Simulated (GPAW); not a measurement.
Bi:

```
Bi
1.0
    -1.98143    1.98143    1.98143
     1.98143   -1.98143    1.98143
     1.98143    1.98143   -1.98143
Bi
1
Cartesian
  0.0000 0.0000 0.0000
```

This isn't the form of Bi at room conditions, which is rhombohedral.

* Program: GPAW 26.7.0
* Task: relaxation of cell and atoms
* Functional: PBE
* Dispersion: D4
* Potentials or basis: GPAW PAW data sets (gpaw-data 1.2.1)
* Cutoff: 600 eV
* Basis: pw
* k mesh: 9 × 9 × 9
* Occupations: fermi-dirac, width 0.05 eV
* Spin: no spin polarisation

At the start: pressure -1.8 GPa; volume 31.12 Å³/atom.

**Question.** How do energy, volume and symmetry change on relaxing?

**Answer.** Over 3 steps the energy falls by 5.6 meV/atom and the volume is 30.08 Å³/atom (-3.3 %); space group Im-3m (No. 229, to 0.05 Å).

The path:
```tsv
step	energy change (eV)	largest force (eV/Å)	pressure (GPa)	volume (Å³)
1	0.0000	0.0000	-1.83	31.12
2	-0.0041	0.0000	-1.02	30.65
3	-0.0056	0.0000	0.03	30.08
```

Final structure:
```yaml
crystal:
  lattice:
    - [-1.95921, 1.95921, 1.95921]
    - [1.95921, -1.95921, 1.95921]
    - [1.95921, 1.95921, -1.95921]
  atoms:
    - { symbol: Bi, position: [0.00000, 0.00000, 0.00000] }
```

Caveat: the real-space grid changes only in steps as the cell moves; pairwise dispersion overbinds metals, which lowers pressure and volume.

Cost: the PBE+D4 cell relaxation behind this took 24 s (wall time) on one thread of Arm Neoverse V1. The host was shared with other jobs, which can slow a run.
